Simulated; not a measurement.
The cell is COD entry 1543664, which may be a prediction rather than a measurement; nothing was relaxed.

A run of the program printed the following.

```
Fe: projections on atomic orbitals take those of the free atom 1s2 2s2 2p6 3s2 3p6 3d6 4s2, of charge +0.00 (hamiltonian.pseudopotentials.projection_atoms)
C: projections on atomic orbitals take those of the free atom 1s2 2s2 2p2, of charge +0.00 (hamiltonian.pseudopotentials.projection_atoms)
LAPW: plane waves up to 10.295 Å⁻¹, error target 1.0e-3 eV per atom; small_component_spin mean_spin; C in spheres of 0.818 Å, 6 of its electrons in bands, Dirac shells []; Fe in spheres of 1.102 Å, 16 of its electrons in bands, Dirac shells []
Engine: dft
Pseudopotentials: kind: all_electron
Pseudopotential: Fe, LAPW, valence charge 16, Koelling and Harmon's equation, gaussian nucleus
Pseudopotential: C, LAPW, valence charge 6, Koelling and Harmon's equation, gaussian nucleus
Functional definition: PBE
  parameter kappa = 0.804
  parameter beta = 0.06672455060314922
  exchange = pbe_x(kappa = kappa, mu = beta*pi^2/3)
  correlation = pbe_c(beta = beta)
Crystal: 6 atoms, lattice volume = 57.175 Å³
Basis set: ecut = 403.82634779730074 eV, 1055 PW (Γ), exchange–correlation at level 2
Bands: 53, of which v1, the nominal top of the filled ones, is band 38 counted from 1 (37 counted from 0)
Symmetry: 8 space group operations
Space group: Pnnm (ITA 58), of the structure as read, at distance tolerance 3.9e-5 Å
Magnetic group: BNS 58.393 (UNI 491), of the structure as read, at distance tolerance 3.9e-5 Å
k-points: 96 of 420
Non-local potential: Fe, projectors of the file, none
Non-local potential: C, projectors of the file, none
Initial density: superposition of atomic densities (chi_scale 0.1, normalization cell, long waves kept (reshape's long-wave potential 0.00 eV rms))
Starting moments: Σ|m| = 12 μB on 4 of 6 sites
Initial wavefunctions: plane waves of lowest kinetic energy (no species holds an atomic orbital)
Functional: x = pbe(κ = 0.804, μ = 0.2195149727645171), c = pbe(β = 0.06672455060314922)
iter 1 solved again at ethr=6.82e-3 eV; its pass at ethr=1.00e-1 eV (dr2=5.18e0 eV) is discarded
SCF iter   1: F=—  HF=-140611.236763 eV  |F-HF|=—  |Δ(HF+E_count)|=         —  Δρ=6.97e-2 (↑6.97e-2 ↓5.95e-2)  dr2=5.19e0  dr2_m=1.40e0  M=7.220 μB ∫|m|=7.770 μB  β_m=0.30  ethr=6.82e-3  ⟨swp⟩=2.0  Hψ=67082  notcnv=0
Mixer restart at iter 1: flushing history
preconditioner: auto → Kerker (q_TF=auto, 2.861 Å⁻¹)  [metal: Δε(μ)=0.000 eV  Ē_g=9.458 eV  σ=0.080 eV  W_gap=0.00  n_scr=20 (ndim 8)  ℏωp=31.1 eV  f_vac=0.000  D(μ)=4.59/eV (n_scr^D=54)]
spin=Collinear: Kerker preconditioning applied to the charge; magnetization (m = ρ↑ − ρ↓) channel mixes plain (no charge-response kernel on spin).
SCF iter   2: F=—  HF=-140610.437130 eV  |F-HF|=—  |Δ(HF+E_count)|=   8.00e-1  Δρ=4.46e-2 (↑4.46e-2 ↓4.31e-2)  dr2=1.74e0  dr2_m=7.66e-1  M=7.019 μB ∫|m|=7.650 μB  β_m=0.56  ethr=6.82e-3  ⟨swp⟩=2.2  Hψ=29800  notcnv=0
SCF iter   3: F=—  HF=-140610.298477 eV  |F-HF|=—  |Δ(HF+E_count)|=   1.39e-1  Δρ=2.12e-2 (↑2.12e-2 ↓1.36e-2)  dr2=6.03e-1  dr2_m=5.83e-2  M=6.612 μB ∫|m|=7.328 μB  β_m=0.51  ethr=2.29e-3  ⟨swp⟩=2.7  Hψ=30067  notcnv=0
iter 4 solved again at ethr=2.12e-5 eV; its pass at ethr=7.94e-4 eV (dr2=1.61e-2 eV) is discarded
SCF iter   4: F=—  HF=-140609.930540 eV  |F-HF|=—  |Δ(HF+E_count)|=   3.68e-1  Δρ=3.05e-3 (↑3.05e-3 ↓2.89e-3)  dr2=1.60e-2  dr2_m=1.00e-4  M=6.518 μB ∫|m|=7.308 μB  β_m=0.56  ethr=2.12e-5  ⟨swp⟩=2.0  Hψ=50974  notcnv=0
SCF iter   5: F=—  HF=-140609.934020 eV  |F-HF|=—  |Δ(HF+E_count)|=         —  Δρ=1.56e-3 (↑1.56e-3 ↓1.41e-3)  dr2=6.51e-3  dr2_m=3.10e-5  M=6.510 μB ∫|m|=7.293 μB  β_m=0.56  ethr=2.11e-5  ⟨swp⟩=2.0  Hψ=27313  notcnv=0
Mixer restart at iter 5: flushing history
the basis was enlarged: its passes take 2.8 MiB over the memory plan, 2 of 2 planned eigensolver slots
SCF iter   6: F=—  HF=-140609.934009 eV  |F-HF|=—  |Δ(HF+E_count)|=   1.11e-5  Δρ=1.02e-3 (↑1.02e-3 ↓9.27e-4)  dr2=3.15e-3  dr2_m=1.52e-5  M=6.506 μB ∫|m|=7.286 μB  β_m=0.78  ethr=8.56e-6  ⟨swp⟩=2.0  Hψ=27311  notcnv=0
SCF iter   7: F=—  HF=-140609.933982 eV  |F-HF|=—  |Δ(HF+E_count)|=   2.74e-5  Δρ=5.70e-4 (↑5.70e-4 ↓5.64e-4)  dr2=7.66e-4  dr2_m=4.75e-7  M=6.504 μB ∫|m|=7.284 μB  β_m=0.60  ethr=4.15e-6  ⟨swp⟩=2.4  Hψ=27426  notcnv=0
SCF iter   8: F=—  HF=-140609.933518 eV  |F-HF|=—  |Δ(HF+E_count)|=   4.64e-4  Δρ=1.55e-4 (↑1.40e-4 ↓1.55e-4)  dr2=6.61e-5  dr2_m=9.44e-7  M=6.500 μB ∫|m|=7.279 μB  β_m=0.72  ethr=1.01e-6  ⟨swp⟩=2.4  Hψ=27476  notcnv=0
SCF iter   9: F=—  HF=-140609.933510 eV  |F-HF|=—  |Δ(HF+E_count)|=   7.76e-6  Δρ=5.26e-5 (↑5.26e-5 ↓4.89e-5)  dr2=6.76e-6  dr2_m=2.59e-8  M=6.500 μB ∫|m|=7.279 μB  β_m=0.86  ethr=8.69e-8  ⟨swp⟩=2.0  Hψ=27310  notcnv=0
SCF iter  10: F=—  HF=-140609.933511 eV  |F-HF|=—  |Δ(HF+E_count)|=   9.61e-7  Δρ=1.46e-5 (↑1.46e-5 ↓1.14e-5)  dr2=4.57e-7  dr2_m=5.55e-9  M=6.500 μB ∫|m|=7.280 μB  β_m=0.93  ethr=8.90e-9  ⟨swp⟩=2.0  Hψ=27306  notcnv=0
SCF iter  11: F=—  HF=-140609.933511 eV  |F-HF|=—  |Δ(HF+E_count)|=   6.12e-8  Δρ=2.14e-6 (↑2.14e-6 ↓2.04e-6)  dr2=9.28e-9  dr2_m=6.77e-11  M=6.500 μB ∫|m|=7.280 μB  β_m=0.96  ethr=6.01e-10  ⟨swp⟩=2.0  Hψ=27306  notcnv=0
SCF iter  12: F=-140609.933511 eV  HF=-140609.933511 eV  |F-HF|=1.75e-10  |Δ(HF+E_count)|=   1.46e-9  Δρ=6.40e-7 (↑6.40e-7 ↓6.39e-7)  dr2=8.09e-10  dr2_m=4.39e-12  M=6.500 μB ∫|m|=7.280 μB  ethr=1.22e-11  ⟨swp⟩=2.0  Hψ=27306  notcnv=0
SCF 1 converged in 12 iterations: F = -140609.933511 eV  dr2 = 8.09e-10
NSCF: frozen V_eff on 65 k-points
SCF converged after 12 iterations
Magnetization: 6.5004 μB (41.2502 up, 34.7498 down)
Absolute magnetization: 7.2798 μB (∫|ρ↑−ρ↓|)
Spin contamination: 0.1035 ħ² per cell (⟨S²⟩ above its minimum at these occupations)
Per-site moments (μB) at R_I (Å): [(1.7087969254433943, 1.1018034499501141), (1.7087969254433943, 1.1018034499501141), (1.7087969254433943, 1.1018034499501141), (1.7087969254433943, 1.1018034499501141), (-0.10292847599963295, 0.8177212880156799), (-0.10292847599963295, 0.8177212880156799)]
Free energy (F): -140609.933511 eV
Harris-Foulkes:  -140609.933511 eV  (|F-HF|=1.75e-10)
Internal energy: -140609.831749 eV  (E = F + TS)
E sigma→0 (E₀):  -140609.882630 eV
Entropy (-TS):   -0.101762 eV (-16.960 meV/atom)
Fermi energy:    17.866154 eV
--- Per-component energies (eV) ---
  E_band       = -1848.658168
  E_kinetic    = 142507.293108
  E_xc         = -6384.539565
  E_electrostatic = -276732.585292  (all electrons and nuclei)
  E_smearing   = -0.101762  (= −TS)
  E_closure    = 0.000000  (closes the sum)
  E_atoms      = -140555.284107  (free atoms, spherical and without spin; not in F)
  Σ components = -140609.933511   (vs F -140609.933511, Δ=0.00e0)
  Basis errors (estimates in eV, not in F): energy 4.3e-4 per atom: plane waves 3.9e-4 (2.2e-4 summed), levels above the bands 2.3e-60, relativity 1.9e-8, radial functions 4.3e-5, core shells 1.6e-7; eigenvalues (radial functions only) 3.7e-6; not estimated: angular momenta, meshes, grids; target (lapw.basis_error) 1.0e-3; muffin-tin radii C 0.818 Å, Fe 1.102 Å
--- Forces (eV/Å), atoms counted from 1 ---
  atom   1  Fe    -0.01776642    -0.06082258     0.00000000
  atom   2  Fe     0.01776642     0.06082258     0.00000000
  atom   3  Fe     0.01776642    -0.06082258     0.00000000
  atom   4  Fe    -0.01776642     0.06082258     0.00000000
  atom   5  C      0.00000000     0.00000000     0.00000000
  atom   6  C     -0.00000000     0.00000000     0.00000000
  max |Σ_I F_I| component: 2.78e-17 eV/Å
--- Stress (GPa, compression-positive) ---
       -1.460748       0.000000       0.000000
        0.000000      -1.411781       0.000000
        0.000000       0.000000      -2.916531
  P = ⅓ Tr σ = -1.9297 GPa (-19.297 kbar)
--- Band table (eV; the first three rows and the last of 192) ---
  k-point 0 ↑: bands = ["-248.3889", "-248.3889", "-70.4195", "-70.3863", "-70.3822", "-70.3819", "-36.7063", "-36.5549", "-36.5472", "-36.5332", "-36.5012", "-36.4464", "-36.4369", "-36.4230", "-36.4188", "-36.3154", "-36.2975", "-36.2731", "3.7137", "6.2051", "10.6310", "10.8453", "12.1334", "12.3621", "13.1265", "13.1530", "13.5770", "14.4932", "15.1776", "15.1786", "15.2558", "15.4141", "15.5522", "15.6068", "15.6217", "16.0160", "16.3461", "16.7809", "16.9220", "16.9249", "17.5625", "18.2572", "18.7470", "19.5924", "19.6683", "20.5847", "22.5551", "23.2640", "27.4540", "28.3929", "29.7100", "30.5387", "30.6218"]
  k-point 1 ↑: bands = ["-248.3889", "-248.3889", "-70.4180", "-70.3857", "-70.3826", "-70.3814", "-36.7019", "-36.5525", "-36.5505", "-36.5316", "-36.5062", "-36.4529", "-36.4438", "-36.4278", "-36.4189", "-36.3153", "-36.2998", "-36.2747", "3.8544", "6.2406", "10.7836", "10.9878", "11.9546", "12.3930", "13.1515", "13.2266", "13.4213", "14.3629", "15.0215", "15.0891", "15.3502", "15.4070", "15.4911", "15.6760", "15.7220", "15.8004", "16.4410", "16.7845", "16.8152", "16.9089", "17.7279", "18.5602", "18.9161", "19.3462", "19.7681", "20.6502", "22.4976", "23.0415", "27.5198", "28.3172", "29.2531", "30.6638", "30.7961"]
  k-point 2 ↑: bands = ["-248.3889", "-248.3889", "-70.4140", "-70.3840", "-70.3839", "-70.3804", "-36.6893", "-36.5603", "-36.5464", "-36.5277", "-36.5183", "-36.4694", "-36.4616", "-36.4517", "-36.4077", "-36.3148", "-36.3066", "-36.2793", "4.2561", "6.3278", "11.2117", "11.3693", "11.5460", "12.4645", "12.8548", "13.1437", "13.4555", "14.3651", "14.7372", "14.8462", "14.9993", "15.3018", "15.5958", "15.6427", "15.8547", "16.1517", "16.5799", "16.6292", "16.6739", "16.9894", "17.9136", "18.5983", "19.1909", "19.6307", "20.0156", "20.7642", "21.7112", "23.2249", "27.6995", "28.0134", "28.0397", "29.8246", "30.4358"]
  k-point 95 ↓: bands = ["-248.4678", "-248.4678", "-68.3927", "-68.3927", "-68.3877", "-68.3877", "-34.8306", "-34.8306", "-34.6960", "-34.6960", "-34.6440", "-34.6440", "-34.6055", "-34.6055", "-34.2367", "-34.2367", "-34.1695", "-34.1695", "6.1291", "6.1291", "11.4073", "11.4073", "12.4645", "12.4645", "13.2122", "13.2122", "15.1925", "15.1925", "15.8104", "15.8104", "16.6918", "16.6918", "17.3957", "17.3957", "18.2722", "18.2722", "18.4546", "18.4546", "18.5579", "18.5579", "19.0889", "19.0889", "20.6075", "20.6075", "20.6758", "20.6758", "24.7382", "24.7382", "26.7554", "26.7554", "28.0047", "28.0047", "30.2146"]
--- Löwdin populations: 6 sites ---
  site symbol       q [e]    m [muB]
     0     Fe     25.3821     1.7340
     1     Fe     25.3821     1.7340
     2     Fe     25.3821     1.7340
     3     Fe     25.3821     1.7340
     4      C      6.9323    -0.1656
     5      C      6.9323    -0.1656
  spilling = 0.005232 (of n_electrons = 116.000000)
```

The cell and starting positions:

```
CELL_PARAMETERS angstrom
4.27100 0.00000 0.00000
0.00000 4.72200 0.00000
0.00000 0.00000 2.83500
ATOMIC_POSITIONS crystal
Fe 0.25295 0.65875 0.00000
Fe 0.74705 0.34125 0.00000
Fe 0.24705 0.15875 0.50000
Fe 0.75295 0.84125 0.50000
C 0.00000 0.00000 0.00000
C 0.50000 0.50000 0.50000
```

Parts of the input that the log doesn't repeat:

```yaml
  band_path:
    path:
      - [0.0, 0.0, 0.0]
      - [0.5, 0.0, 0.0]
      - [0.5, 0.5, 0.0]
      - [0.0, 0.5, 0.0]
      - [0.0, 0.0, 0.0]
      - [0.0, 0.0, 0.5]
      - [0.5, 0.0, 0.5]
      - [0.5, 0.5, 0.5]
      - [0.0, 0.5, 0.5]
    npoints: 8
output:
  forces: true
  stress: true
  eigenvalues: true
  fatbands: true
  populations: true
  dos: { projected: true, de: 0.2, e_range: [-14, 8] }
```

**Question.** Write the input that produced this log.

**Answer.** 
```yaml
crystal:
  lattice:
    - [4.271, 0.0, 0.0]
    - [0.0, 4.722, 0.0]
    - [0.0, 0.0, 2.835]
  atoms:
    - { symbol: Fe, position: [0.25295, 0.65875, 0.0], spin: 3.0 }
    - { symbol: Fe, position: [0.74705, 0.34125, 0.0], spin: 3.0 }
    - { symbol: Fe, position: [0.24705, 0.15875, 0.5], spin: 3.0 }
    - { symbol: Fe, position: [0.75295, 0.84125, 0.5], spin: 3.0 }
    - { symbol: C, position: [0.0, 0.0, 0.0] }
    - { symbol: C, position: [0.5, 0.5, 0.5] }
magnetization:
  spin_polarized: true
kpoints:
  mp_grid: { grid: [7, 6, 10] }
  band_path:
    path:
      - [0.0, 0.0, 0.0]
      - [0.5, 0.0, 0.0]
      - [0.5, 0.5, 0.0]
      - [0.0, 0.5, 0.0]
      - [0.0, 0.0, 0.0]
      - [0.0, 0.0, 0.5]
      - [0.5, 0.0, 0.5]
      - [0.5, 0.5, 0.5]
      - [0.0, 0.5, 0.5]
    npoints: 8
scf:
  occupations: { method: fermi_dirac, width: 0.08 }
hamiltonian:
  xc: pbe
  pseudopotentials: { kind: all_electron, lapw: { basis_error: 0.001 } }
output:
  forces: true
  stress: true
  eigenvalues: true
  fatbands: true
  populations: true
  dos: { projected: true, de: 0.2, e_range: [-14, 8] }
```
This is the input that was run; digits and keys that the log doesn't show could differ in an equivalent one.

The run behind this (6 atoms in its input) took 2.1 min (wall time) on 2 threads (processor not recorded). The program was a development build.
